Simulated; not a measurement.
SrO (Fm-3m), two-dimensional strain map

These are results of an electronic-structure code, DFT LDA, scalar-relativistic, plane waves, PAW, not measurements. Settings: plane waves to 420 eV, k-mesh 8×8×8 (Γ-centred), Gaussian smearing 0.05 eV. No spin polarisation. Energies are free energies at this smearing, counted from the undisturbed cell; pressure is positive in compression.

The undisturbed cell (as given, not relaxed at this level; it stands at -4.2 GPa):

```yaml
crystal:
  lattice:
    - [0.00000, 2.56980, 2.56980]
    - [2.56980, 0.00000, 2.56980]
    - [2.56980, 2.56980, 0.00000]
  atoms:
    - { symbol: Sr, position: [0.00000, 0.00000, 0.00000] }
    - { symbol: O, position: [0.50000, 0.50000, 0.50000] }
```

The cell is strained by p along both x and y and by q along z, fractional coordinates fixed. Points are written (p, q).

p was sampled at -0.050, -0.025, 0.000, 0.025, 0.050 and q at -0.050, -0.025, 0.000, 0.025, 0.050.

Q: Where on the computed points is the energy highest, and how high?

A: At (0.050, 0.050): 154.0 meV/atom.

Q: Away from (0, 0), which computed point is lowest?

A: (-0.025, 0.000): -6.4 meV/atom.

The map, in meV/atom:

| p \ q | -0.050 | -0.025 | 0.000 | 0.025 | 0.050 |
| --- | --- | --- | --- | --- | --- |
| -0.050 | 59.6 | 34.6 | 25.9 | 29.2 | 41.1 |
| -0.025 | 13.1 | -4.5 | -6.4 | 3.3 | 21.0 |
| 0.000 | 5.5 | -4.9 | 0.0 | 16.0 | 39.6 |
| 0.025 | 26.9 | 23.4 | 35.0 | 57.1 | 86.5 |
| 0.050 | 69.3 | 72.6 | 90.6 | 118.8 | 154.0 |

Time and hardware: 25 of the runs behind this (LDA single point; inputs of 2 atoms) took 0.71 to 1.5 s of wall time each (median 1.2 s), on one thread (processor not recorded). The program was a development build.
